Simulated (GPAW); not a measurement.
# CoO (Fm-3m) in GPAW: further runs

The runs below take CoO through relaxation of cell and atoms, with LDA.

Program: GPAW 26.7.0. These are calculated values, not measurements. Logs are shortened: lines on timing, memory, paths and dates and some standing lists are left out, and cuts for length are marked. The log counts tension as positive stress, the text compression.

### 1 The structure

The structure is cubic, space group Fm-3m (No. 225). Conventional cell: a = 4.263 Å, b = 4.263 Å, c = 4.263 Å, α = 90.00°, β = 90.00°, γ = 90.00°. Co (site symmetry m-3m) is surrounded by 6 O at 2.13 Å. O (site symmetry m-3m) has 6 Co at 2.13 Å as nearest neighbours.

### 2 Relaxation of cell and atoms, LDA, collinear spin, ferromagnetic start, target pressure 10 GPa, at which the enthalpy is minimised

File run.py:

```python
from ase.filters import FrechetCellFilter
from ase.io import read, write
from ase.optimize import BFGS
from ase.units import GPa
from gpaw import GPAW, PW

atoms = read('POSCAR')
atoms.set_initial_magnetic_moments([2.0, 0.0])

calc = GPAW(mode=PW(800),
            xc='LDA',
            kpts={'size': (8, 8, 8), 'gamma': True},
            occupations={'name': 'fermi-dirac', 'width': 0.05},
            nbands=17,
            convergence={'density': 1e-05, 'forces': 0.0001},
            maxiter=150,
            txt='gpaw.txt')
atoms.calc = calc
opt = BFGS(FrechetCellFilter(atoms, scalar_pressure=10 * GPa), trajectory='relax.traj', logfile='-')
done = opt.run(fmax=0.02, steps=60)
calc.write('gs.gpw')
write('result.traj', atoms)
print('Converged:', done)
print('Cell:', atoms.cell.cellpar().round(4))
print('Volume:', round(atoms.get_volume(), 4))
print(atoms.get_scaled_positions().round(5))
```

File POSCAR:

```
CoO
1.0
    0.0000000000      2.1315000000      2.1315000000
    2.1315000000      0.0000000000      2.1315000000
    2.1315000000      2.1315000000      0.0000000000
Co O
1 1
Direct
    0.0000000000      0.0000000000      0.0000000000
    0.5000000000      0.5000000000      0.5000000000
```

Potentials or basis: the program's PAW data sets (release 1.2.1) made for this functional, pw.

Command:

```bash
> OMP_NUM_THREADS=1 python run.py
```

gpaw.txt:

```text
__  _  _
 | _ |_)|_||  |
 |__||  | ||/\| - 26.7.0

Input parameters:
  mode=PW(ecut=800.0),
  convergence={'density': 1e-05, 'forces': 0.0001},
  kpts=MonkhorstPack(size=(8, 8, 8), gamma=True),
  maxiter=150,
  nbands=17,
  occupations=Occupations(name='fermi-dirac', width=0.05),
  xc=XC(name='LDA')

Diagonalizing LCAO Hamiltonian
Converting LCAO to pw mode

              O

       Co

Atoms  # Å, Bohr magnetons
|   | symbol |        x |        y |        z |    initial magnetic moments |
|---|--------|----------|----------|----------|-----------------------------|
| 0 |     Co | 0.000000 | 0.000000 | 0.000000 | ( 0.0000,  0.0000,  2.0000) |
| 1 |      O | 2.131500 | 2.131500 | 2.131500 | ( 0.0000,  0.0000,  0.0000) |

Unit cell  # Å
| periodic |        x |        y |        z |  lengths |    angles |
|----------|----------|----------|----------|----------|-----------|
|      yes | 0.000000 | 2.131500 | 2.131500 | 3.014396 | 60.000000 |
|      yes | 2.131500 | 0.000000 | 2.131500 | 3.014396 | 60.000000 |
|      yes | 2.131500 | 2.131500 | 0.000000 | 3.014396 | 60.000000 |

Number of symmetries: 48
Symmetry operations  # r_c * U_cc + t_c -> r_c
|    | kind |            matrix            |
|----|------|------------------------------|
|  0 |  σ   |  1, 0, 0,  1, 0,-1,  1,-1, 0 |
|  1 |  C2  |  1, 0, 0,  1,-1, 0,  1, 0,-1 |
|  2 |  E   |  1, 0, 0,  0, 1, 0,  0, 0, 1 |
|  3 |  σ   |  1, 0, 0,  0, 0, 1,  0, 1, 0 |
|  4 |  C4  |  1, 0,-1,  1, 0, 0,  1,-1, 0 |
|  5 |  S6  |  1, 0,-1,  1,-1, 0,  1, 0, 0 |
|  6 |  σ   |  1, 0,-1,  0, 1,-1,  0, 0,-1 |
|  7 |  C3  |  1, 0,-1,  0, 0,-1,  0, 1,-1 |
[... 226 lines left out ...]
|          5 |         5.305 |     1.000 |         7.302 |     1.000 |
[... 9 lines left out ...]
|         15 |        29.320 |     0.000 |        30.204 |     0.000 |
|         16 |        29.320 |     0.000 |        30.204 |     0.000 |

No gap
No difference between direct/indirect transitions

Stress tensor  # eV/Ang^3
|        x |         y |         z |
|----------|-----------|-----------|
| 0.116810 |  0.000000 |  0.000000 |
| 0.000000 |  0.116810 | -0.000000 |
| 0.000000 | -0.000000 |  0.116810 |

Forces  # eV/Ang
|       x |        y |        z |
|---------|----------|----------|
| 0.00000 | -0.00000 | -0.00000 |  # Co   0
| 0.00000 | -0.00000 | -0.00000 |  # O    1

Interpolating wave functions to new cell

              O

       Co

Atoms  # Å, Bohr magnetons
|   | symbol |        x |         y |         z |    initial magnetic moments |
|---|--------|----------|-----------|-----------|-----------------------------|
| 0 |     Co | 0.000000 | -0.000000 | -0.000000 | ( 0.0000,  0.0000,  2.4378) |
| 1 |      O | 2.105238 |  2.105238 |  2.105238 | ( 0.0000,  0.0000,  0.2421) |

Unit cell  # Å
| periodic |         x |         y |        z |  lengths |    angles |
|----------|-----------|-----------|----------|----------|-----------|
|      yes | -0.000000 |  2.105238 | 2.105238 | 2.977257 | 60.000000 |
|      yes |  2.105238 | -0.000000 | 2.105238 | 2.977257 | 60.000000 |
|      yes |  2.105238 |  2.105238 | 0.000000 | 2.977257 | 60.000000 |

Number of symmetries: 48
Symmetry operations  # r_c * U_cc + t_c -> r_c
|    | kind |            matrix            |
|----|------|------------------------------|
|  0 |  σ   |  1, 0, 0,  1, 0,-1,  1,-1, 0 |
|  1 |  C2  |  1, 0, 0,  1,-1, 0,  1, 0,-1 |
|  2 |  E   |  1, 0, 0,  0, 1, 0,  0, 0, 1 |
|  3 |  σ   |  1, 0, 0,  0, 0, 1,  0, 1, 0 |
|  4 |  C4  |  1, 0,-1,  1, 0, 0,  1,-1, 0 |
|  5 |  S6  |  1, 0,-1,  1,-1, 0,  1, 0, 0 |
|  6 |  σ   |  1, 0,-1,  0, 1,-1,  0, 0,-1 |
|  7 |  C3  |  1, 0,-1,  0, 0,-1,  0, 1,-1 |
|  8 |  S6  |  1,-1, 0,  1, 0, 0,  1, 0,-1 |
|  9 |  C4  |  1,-1, 0,  1, 0,-1,  1, 0, 0 |
| 10 |  C3  |  1,-1, 0,  0,-1, 1,  0,-1, 0 |
| 11 |  σ   |  1,-1, 0,  0,-1, 0,  0,-1, 1 |
| 12 |  σ   |  0, 1, 0,  1, 0, 0,  0, 0, 1 |
| 13 |  C4  |  0, 1, 0,  0, 1,-1, -1, 1, 0 |
[... 234 lines left out ...]
Stress tensor  # eV/Ang^3
|         x |         y |         z |
|-----------|-----------|-----------|
|  0.080867 |  0.000000 | -0.000000 |
|  0.000000 |  0.080867 | -0.000000 |
| -0.000000 | -0.000000 |  0.080867 |

Forces  # eV/Ang
|        x |       y |        z |
|----------|---------|----------|
| -0.00000 | 0.00000 | -0.00000 |  # Co   0
| -0.00000 | 0.00000 | -0.00000 |  # O    1

Interpolating wave functions to new cell

              O

       Co

Atoms  # Å, Bohr magnetons
|   | symbol |         x |        y |         z |    initial magnetic moments |
|---|--------|-----------|----------|-----------|-----------------------------|
| 0 |     Co | -0.000000 | 0.000000 | -0.000000 | ( 0.0000,  0.0000,  2.3953) |
| 1 |      O |  2.019525 | 2.019525 |  2.019525 | ( 0.0000,  0.0000,  0.2361) |

Unit cell  # Å
| periodic |        x |         y |        z |  lengths |    angles |
|----------|----------|-----------|----------|----------|-----------|
|      yes | 0.000000 |  2.019525 | 2.019525 | 2.856039 | 60.000000 |
|      yes | 2.019525 | -0.000000 | 2.019525 | 2.856039 | 60.000000 |
|      yes | 2.019525 |  2.019525 | 0.000000 | 2.856039 | 60.000000 |

Number of symmetries: 48
Symmetry operations  # r_c * U_cc + t_c -> r_c
|    | kind |            matrix            |
|----|------|------------------------------|
|  0 |  σ   |  1, 0, 0,  1, 0,-1,  1,-1, 0 |
|  1 |  C2  |  1, 0, 0,  1,-1, 0,  1, 0,-1 |
|  2 |  E   |  1, 0, 0,  0, 1, 0,  0, 0, 1 |
|  3 |  σ   |  1, 0, 0,  0, 0, 1,  0, 1, 0 |
|  4 |  C4  |  1, 0,-1,  1, 0, 0,  1,-1, 0 |
|  5 |  S6  |  1, 0,-1,  1,-1, 0,  1, 0, 0 |
|  6 |  σ   |  1, 0,-1,  0, 1,-1,  0, 0,-1 |
|  7 |  C3  |  1, 0,-1,  0, 0,-1,  0, 1,-1 |
|  8 |  S6  |  1,-1, 0,  1, 0, 0,  1, 0,-1 |
|  9 |  C4  |  1,-1, 0,  1, 0,-1,  1, 0, 0 |
| 10 |  C3  |  1,-1, 0,  0,-1, 1,  0,-1, 0 |
| 11 |  σ   |  1,-1, 0,  0,-1, 0,  0,-1, 1 |
| 12 |  σ   |  0, 1, 0,  1, 0, 0,  0, 0, 1 |
| 13 |  C4  |  0, 1, 0,  0, 1,-1, -1, 1, 0 |
[... 251 lines left out ...]
              O

       Co

Atoms  # Å, Bohr magnetons
|   | symbol |         x |        y |         z |    initial magnetic moments |
|---|--------|-----------|----------|-----------|-----------------------------|
| 0 |     Co | -0.000000 | 0.000000 | -0.000000 | ( 0.0000,  0.0000,  1.6450) |
| 1 |      O |  2.001731 | 2.001731 |  2.001731 | ( 0.0000,  0.0000,  0.1153) |

Unit cell  # Å
| periodic |        x |        y |        z |  lengths |    angles |
|----------|----------|----------|----------|----------|-----------|
|      yes | 0.000000 | 2.001731 | 2.001731 | 2.830875 | 60.000000 |
|      yes | 2.001731 | 0.000000 | 2.001731 | 2.830875 | 60.000000 |
|      yes | 2.001731 | 2.001731 | 0.000000 | 2.830875 | 60.000000 |

Number of symmetries: 48
Symmetry operations  # r_c * U_cc + t_c -> r_c
|    | kind |            matrix            |
|----|------|------------------------------|
|  0 |  σ   |  1, 0, 0,  1, 0,-1,  1,-1, 0 |
|  1 |  C2  |  1, 0, 0,  1,-1, 0,  1, 0,-1 |
|  2 |  E   |  1, 0, 0,  0, 1, 0,  0, 0, 1 |
|  3 |  σ   |  1, 0, 0,  0, 0, 1,  0, 1, 0 |
|  4 |  C4  |  1, 0,-1,  1, 0, 0,  1,-1, 0 |
|  5 |  S6  |  1, 0,-1,  1,-1, 0,  1, 0, 0 |
|  6 |  σ   |  1, 0,-1,  0, 1,-1,  0, 0,-1 |
|  7 |  C3  |  1, 0,-1,  0, 0,-1,  0, 1,-1 |
[... 255 lines left out ...]
              O

       Co

Atoms  # Å, Bohr magnetons
|   | symbol |         x |        y |        z |    initial magnetic moments |
|---|--------|-----------|----------|----------|-----------------------------|
| 0 |     Co | -0.000000 | 0.000000 | 0.000000 | ( 0.0000,  0.0000,  1.5737) |
| 1 |      O |  2.008283 | 2.008283 | 2.008283 | ( 0.0000,  0.0000,  0.1098) |

Unit cell  # Å
| periodic |        x |        y |        z |  lengths |    angles |
|----------|----------|----------|----------|----------|-----------|
|      yes | 0.000000 | 2.008283 | 2.008283 | 2.840141 | 60.000000 |
|      yes | 2.008283 | 0.000000 | 2.008283 | 2.840141 | 60.000000 |
|      yes | 2.008283 | 2.008283 | 0.000000 | 2.840141 | 60.000000 |

Number of symmetries: 48
Symmetry operations  # r_c * U_cc + t_c -> r_c
|    | kind |            matrix            |
|----|------|------------------------------|
|  0 |  σ   |  1, 0, 0,  1, 0,-1,  1,-1, 0 |
|  1 |  C2  |  1, 0, 0,  1,-1, 0,  1, 0,-1 |
|  2 |  E   |  1, 0, 0,  0, 1, 0,  0, 0, 1 |
|  3 |  σ   |  1, 0, 0,  0, 0, 1,  0, 1, 0 |
|  4 |  C4  |  1, 0,-1,  1, 0, 0,  1,-1, 0 |
|  5 |  S6  |  1, 0,-1,  1,-1, 0,  1, 0, 0 |
|  6 |  σ   |  1, 0,-1,  0, 1,-1,  0, 0,-1 |
|  7 |  C3  |  1, 0,-1,  0, 0,-1,  0, 1,-1 |
[... 246 lines left out ...]
Forces  # eV/Ang
|        x |        y |        z |
|----------|----------|----------|
| -0.00000 | -0.00000 | -0.00000 |  # Co   0
| -0.00000 |  0.00000 |  0.00000 |  # O    1

# Writing to gs.gpw (mode='')
```

Run time: 99 s. Hardware: 1 thread of Arm Neoverse V1, shared host; peak memory 0.22 GiB.

Results:

| Property | Result |
| --- | --- |
| Free energy | -16.3092 eV |
| Relaxed volume | 8.10 Å³/atom |
| Relaxed cell | a = 2.840 Å, b = 2.840 Å, c = 2.840 Å, α = 60.00°, β = 60.00°, γ = 60.00° |
| Space group after relaxing (to 0.05 Å) | Fm-3m (No. 225) |
| Energy change on relaxing (the enthalpy is what falls) | -60.2 meV/atom |
| Ionic steps | 5 |
| Pressure after relaxing | 9.8 GPa |
| Band gap on the k mesh | none (metal or under the smearing width) |
| Net moment | 1.78 μB per cell |
| Site moments | Co +1.59; O +0.11 μB |

Step by step:
```csv
step,energy change (eV),largest force (eV/Å),pressure (GPa),volume (Å³)
1,0.0000,0.0000,-18.71,19.37
2,-0.0692,0.0000,-12.96,18.66
3,-0.1332,0.0000,5.44,16.47
4,-0.1093,0.0000,12.74,16.04
5,-0.1203,0.0000,9.80,16.20
```

Final structure:
```cif
data_structure
_symmetry_space_group_name_H-M 'P 1'
_symmetry_Int_Tables_number 1
_cell_length_a 2.8401
_cell_length_b 2.8401
_cell_length_c 2.8401
_cell_angle_alpha 60.000
_cell_angle_beta 60.000
_cell_angle_gamma 60.000
_cell_volume 16.20
loop_
_atom_site_label
_atom_site_type_symbol
_atom_site_fract_x
_atom_site_fract_y
_atom_site_fract_z
_atom_site_occupancy
Co1 Co 0.00000 0.00000 0.00000 1
O1 O 0.50000 0.50000 0.50000 1
```

Caveat: each step starts from the last one's moments, so a moment once lost doesn't come back; the real-space grid changes only in steps as the cell moves; the volume moved by over 15 % at a fixed basis, so the end points are rough; a cell with one magnetic atom can't hold antiferromagnetic order, which such compounds often take; semilocal functionals often make such compounds metallic where correlation or magnetic order opens a gap, which also shifts bond lengths.

### 3 Relaxation of cell and atoms, LDA, collinear spin, ferromagnetic start, target pressure 20 GPa, at which the enthalpy is minimised

run.py, as its differences from that of step 2:

```diff
@@ -6,3 +6,3 @@
 
-atoms = read('POSCAR')
+atoms = read('CoO.xyz')
 atoms.set_initial_magnetic_moments([2.0, 0.0])
@@ -18,3 +18,3 @@
 atoms.calc = calc
-opt = BFGS(FrechetCellFilter(atoms, scalar_pressure=10 * GPa), trajectory='relax.traj', logfile='-')
+opt = BFGS(FrechetCellFilter(atoms, scalar_pressure=20 * GPa), trajectory='relax.traj', logfile='-')
 done = opt.run(fmax=0.02, steps=60)
```

File CoO.xyz:

```xyz
2
Lattice="0.0000000000 2.1315000000 2.1315000000 2.1315000000 0.0000000000 2.1315000000 2.1315000000 2.1315000000 0.0000000000" Properties=species:S:1:pos:R:3 pbc="T T T"
Co     0.0000000000      0.0000000000      0.0000000000
O      2.1315000000      2.1315000000      2.1315000000
```

Potentials or basis: the program's PAW data sets (release 1.2.1) made for this functional, pw.

Command:

```bash
> OMP_NUM_THREADS=1 python run.py
```

Run time: 98 s. Hardware: 1 thread of Arm Neoverse V1, shared host; peak memory 0.23 GiB.

It converged, with:

```
Free energy                                            : -16.2616 eV
Relaxed volume                                         : 7.85 Å³/atom
Relaxed cell                                           : a = 2.810 Å, b = 2.810 Å, c = 2.810 Å, α = 60.00°, β = 60.00°, γ = 60.00°
Space group after relaxing (to 0.05 Å)                 : Fm-3m (No. 225)
Energy change on relaxing (the enthalpy is what falls) : -37.0 meV/atom
Ionic steps                                            : 5
Pressure after relaxing                                : 20.0 GPa
Band gap on the k mesh                                 : none (metal or under the smearing width)
Net moment                                             : 1.74 μB per cell
Site moments                                           : Co +1.55; O +0.11 μB
```

Step by step:
```tsv
step	energy change (eV)	largest force (eV/Å)	pressure (GPa)	volume (Å³)
1	0.0000	0.0000	-18.71	19.37
2	-0.0863	0.0000	-10.78	18.42
3	-0.0824	0.0000	18.44	15.77
4	-0.0687	0.0000	20.94	15.66
5	-0.0739	0.0000	19.99	15.70
```

Final structure:
```
CELL_PARAMETERS angstrom
0.00000 1.98732 1.98732
1.98732 0.00000 1.98732
1.98732 1.98732 0.00000
ATOMIC_POSITIONS crystal
Co 0.00000 0.00000 0.00000
O 0.50000 0.50000 0.50000
```

Levels at points of the mesh, in eV from the Fermi level:
Spin up:
| k point | band 7 | band 8 | band 9 | band 10 | band 11 | band 12 |
| --- | --- | --- | --- | --- | --- | --- |
| (0.00, 0.00, 0.00) | -2.96 | -2.74 | -2.74 | 2.23 | 17.38 | 19.72 |
| (0.50, 0.50, 0.00) | -1.30 | -1.30 | -1.14 | 7.31 | 10.91 | 12.80 |
| (0.50, 0.50, 0.50) | -1.18 | 1.17 | 1.17 | 5.37 | 11.20 | 14.70 |
Spin down:
```csv
k point,band 4,band 5,band 6,band 7,band 8,band 9,band 10,band 11
"(0.00, 0.00, 0.00)",-4.07,-1.74,-1.74,-1.74,-1.02,-1.02,2.56,17.44
"(0.50, 0.50, 0.00)",-5.57,-3.42,-0.36,0.11,0.11,0.65,7.81,11.20
"(0.50, 0.50, 0.50)",-6.78,-0.32,-0.32,0.07,2.62,2.62,5.60,11.65
```

Caveat: each step starts from the last one's moments, so a moment once lost doesn't come back; the real-space grid changes only in steps as the cell moves; the volume moved by over 15 % at a fixed basis, so the end points are rough; a cell with one magnetic atom can't hold antiferromagnetic order, which such compounds often take; semilocal functionals often make such compounds metallic where correlation or magnetic order opens a gap, which also shifts bond lengths. Zero-point motion and thermal expansion aren't in these numbers.

### 4 Relaxation of cell and atoms, LDA, collinear spin, ferromagnetic start, target pressure 30 GPa, at which the enthalpy is minimised

run.py, as its differences from that of step 3:

```diff
@@ -18,3 +18,3 @@
 atoms.calc = calc
-opt = BFGS(FrechetCellFilter(atoms, scalar_pressure=20 * GPa), trajectory='relax.traj', logfile='-')
+opt = BFGS(FrechetCellFilter(atoms, scalar_pressure=30 * GPa), trajectory='relax.traj', logfile='-')
 done = opt.run(fmax=0.02, steps=60)
```

CoO.xyz is that of step 3.

Command:

```bash
> OMP_NUM_THREADS=1 python run.py
```

It took 98 s on 1 thread of Arm Neoverse V1, shared host; peak memory 0.21 GiB.

It converged, with:

* Free energy: -16.1961 eV
* Relaxed volume: 7.64 Å³/atom
* Relaxed cell: a = 2.786 Å, b = 2.786 Å, c = 2.786 Å, α = 60.00°, β = 60.00°, γ = 60.00°
* Space group after relaxing (to 0.05 Å): Fm-3m (No. 225)
* Energy change on relaxing (the enthalpy is what falls): -4.2 meV/atom
* Ionic steps: 5
* Pressure after relaxing: 30.0 GPa
* Band gap on the k mesh: none (metal or under the smearing width)
* Net moment: 1.72 μB per cell
* Site moments: Co +1.53; O +0.11 μB

The path:
| step | energy change (eV) | largest force (eV/Å) | pressure (GPa) | volume (Å³) |
| --- | --- | --- | --- | --- |
| 1 | 0.0000 | 0.0000 | -18.71 | 19.37 |
| 2 | -0.0998 | 0.0000 | -8.71 | 18.18 |
| 3 | 0.0277 | 0.0000 | 34.56 | 15.11 |
| 4 | -0.0227 | 0.0000 | 28.08 | 15.36 |
| 5 | -0.0085 | 0.0000 | 30.00 | 15.28 |

Final structure:
```
Co O
1.0
     0.00000    1.96972    1.96972
     1.96972    0.00000    1.96972
     1.96972    1.96972    0.00000
Co O
1 1
Direct
  0.00000 0.00000 0.00000
  0.50000 0.50000 0.50000
```

Levels at points of the mesh, in eV from the Fermi level:
Spin up:
| k point | band 7 | band 8 | band 9 | band 10 | band 11 | band 12 |
| --- | --- | --- | --- | --- | --- | --- |
| (0.00, 0.00, 0.00) | -3.03 | -2.78 | -2.78 | 2.46 | 17.48 | 19.98 |
| (0.50, 0.50, 0.00) | -1.29 | -1.29 | -1.06 | 7.55 | 11.13 | 12.98 |
| (0.50, 0.50, 0.50) | -1.16 | 1.28 | 1.28 | 5.46 | 11.52 | 14.92 |
Spin down:
```csv
k point,band 4,band 5,band 6,band 7,band 8,band 9,band 10,band 11
"(0.00, 0.00, 0.00)",-4.17,-1.83,-1.83,-1.83,-1.08,-1.08,2.79,17.53
"(0.50, 0.50, 0.00)",-5.71,-3.58,-0.38,0.11,0.11,0.71,8.05,11.42
"(0.50, 0.50, 0.50)",-6.98,-0.34,-0.34,0.07,2.71,2.71,5.69,11.97
```

Caveat: each step starts from the last one's moments, so a moment once lost doesn't come back; the real-space grid changes only in steps as the cell moves; the volume moved by over 15 % at a fixed basis, so the end points are rough; a cell with one magnetic atom can't hold antiferromagnetic order, which such compounds often take; semilocal functionals often make such compounds metallic where correlation or magnetic order opens a gap, which also shifts bond lengths.

### 5 Summary

```tsv
cell	target pressure	gap on the mesh (eV)	pressure (GPa)	moment (μB)
relaxed to 10 GPa	10 GPa	none	9.8	1.78
relaxed to 20 GPa	20 GPa	none	20.0	1.74
relaxed to 30 GPa	30 GPa	none	30.0	1.72
```

Alike in all rows: task relaxation of cell and atoms; level LDA; potentials or basis the program's PAW data sets (release 1.2.1) made for this functional, pw; spin collinear, ferromagnetic start; k mesh 8 × 8 × 8; cutoff (eV) 800; smearing fermi-dirac 0.05 eV.

Caveats: each step starts from the last one's moments, so a moment once lost doesn't come back; the real-space grid changes only in steps as the cell moves; the volume moved by over 15 % at a fixed basis, so the end points are rough; a cell with one magnetic atom can't hold antiferromagnetic order, which such compounds often take; semilocal functionals often make such compounds metallic where correlation or magnetic order opens a gap, which also shifts bond lengths.

Total energies depend on the potentials used, so only differences within one code and one set of settings carry meaning.
